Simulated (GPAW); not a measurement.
Runs of GPAW 26.7.0 on LiBr. Symmetry: Fm-3m, No. 225, cubic system. The conventional cell has a = 5.501 Å, b = 5.501 Å, c = 5.501 Å, α = 90.00°, β = 90.00°, γ = 90.00°. Br (site symmetry m-3m) is surrounded by 6 Li at 2.75 Å. Around Li (site symmetry m-3m) lie 6 Br at 2.75 Å. 

```tsv
task	level	potentials or basis	spin	cell	cutoff (eV)	smearing	maxiter	older calculator (legacy_gpaw)	mesh off Gamma	k mesh for the DOS	dos width	grid spacing	other keys	gap on the mesh (eV)	pressure (GPa)
atomic charges	revPBE	the program's PAW data sets (release 1.2.1) made for this functional, pw	off	volume scaled by 0.88	800	fermi-dirac 0.05 eV	150	yes	-	-	-	-	-	(a)	6.4
density of states	vdW-DF	GPAW PAW data sets (gpaw-data 1.2.1), lcao:dzp	off	volume scaled by 1.15	-	fermi-dirac 0.05 eV	75	yes	yes	12 × 12 × 12	0.1 eV	0.18 Å	several, not listed	4.74	-
density of states	vdW-DF2	GPAW PAW data sets (gpaw-data 1.2.1), newer versions, pw	off	as given	800	fermi-dirac 0.05 eV	150	-	-	12 × 12 × 12	0.2 eV	-	-	5.02	-
band structure	TASK	GPAW PAW data sets (gpaw-data 1.2.1), pw	collinear, ferromagnetic start, SOC	as given	800	fermi-dirac 0.15 eV	100	-	-	-	-	-	several, not listed	(b)	7.1
```

Alike in all rows: k mesh 8 × 8 × 8.

Q: Estimate the missing entries.

A: (a) 5.73; (b) 7.79.

Caveats: the PAW data sets were made with another functional, which shifts forces and pressure a little (some runs); the basis of atomic orbitals isn't converged, which shifts pressures, moduli and gaps (some runs); spin-orbit coupling was added after a scalar SCF, so levels and gaps hold it while energy, forces, pressure and moments don't (some runs); this program's spin-orbit splittings come out too wide for heavy elements (some runs).

A k mesh can miss the band edges, and rows without SOC leave out spin-orbit coupling on Br.

Runs at the PBE level aren't shown here.

Cost: 4 timed runs behind this (inputs of 2 atoms) needed 10 s to 6 min of wall time each, on one thread of Arm Neoverse V1. For example: TASK band structure, 6 min. The hosts were shared with other jobs.
